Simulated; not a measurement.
Here is a calculation.

Contents of input.yaml:

```yaml
crystal:
  lattice:
    - [4.478754, 0.0, 0.0]
    - [0.0, 4.529512, 0.0]
    - [0.0, 0.0, 3.03751]
  atoms:
    - { symbol: V, position: [0.5, 0.5, 0.0], spin: 2.0 }
    - { symbol: V, position: [0.0, 0.0, 0.5], spin: 2.0 }
    - { symbol: O, position: [0.790267, 0.191674, 0.0] }
    - { symbol: O, position: [0.209733, 0.808326, 0.0] }
    - { symbol: O, position: [0.709733, 0.691674, 0.5] }
    - { symbol: O, position: [0.290267, 0.308326, 0.5] }
hamiltonian:
  xc: pbe
  pseudopotentials: { kind: paw }
  dispersion: d4
magnetization:
  spin_polarized: true
kpoints:
  mp_grid: { grid: [6, 6, 9] }
scf:
  occupations: { method: fermi_dirac, width: 0.05 }
output:
  forces: true
  stress: true
  write_density: true
  write_potential: true
  elf: true
  volumetric_format: npy
relax:
  f_tol: 0.01
  max_steps: 40
  cell: { stress_tol: 0.05 }
```

Potentials or basis: built-in PAW.

The run is started by

```console
$ dft run input.yaml --threads 2 --pin off --max-ram 5632MiB --backend cpu --events-out ev --progress --plain --runs-dir out
```

**Question.** Estimate the relaxed cell.

**Answer.** a = 4.553 Å, b = 4.554 Å, c = 2.826 Å, α = 90.00°, β = 90.00°, γ = 90.00°.

**Question.** What does it give for the space group after relaxing (to 0.05 Å)?

**Answer.** P4_2/mnm (No. 136).

**Question.** Predict the relaxed volume.

**Answer.** 9.76 Å³/atom.

Final structure:
```
V O
1.0
     4.55259    0.00000    0.00000
     0.00000    4.55406    0.00000
     0.00000    0.00000    2.82585
V O
2 4
Direct
  0.50000 0.50000 0.00000
  0.00000 0.00000 0.50000
  0.79937 0.20045 0.00000
  0.20063 0.79955 0.00000
  0.70063 0.70045 0.50000
  0.29937 0.29955 0.50000
```

Caveat: the pressure holds a Pulay correction of +0.8 GPa for the finite cutoff; pairwise dispersion overbinds metals, which lowers pressure and volume.

Timing: the PBE+D4 cell relaxation behind this (6 atoms in its input) took 69 s (wall time) on 2 threads of Intel Xeon Platinum 8488C (Sapphire Rapids), with a peak memory of 0.6 GiB. The host was shared, and the program was a development build.
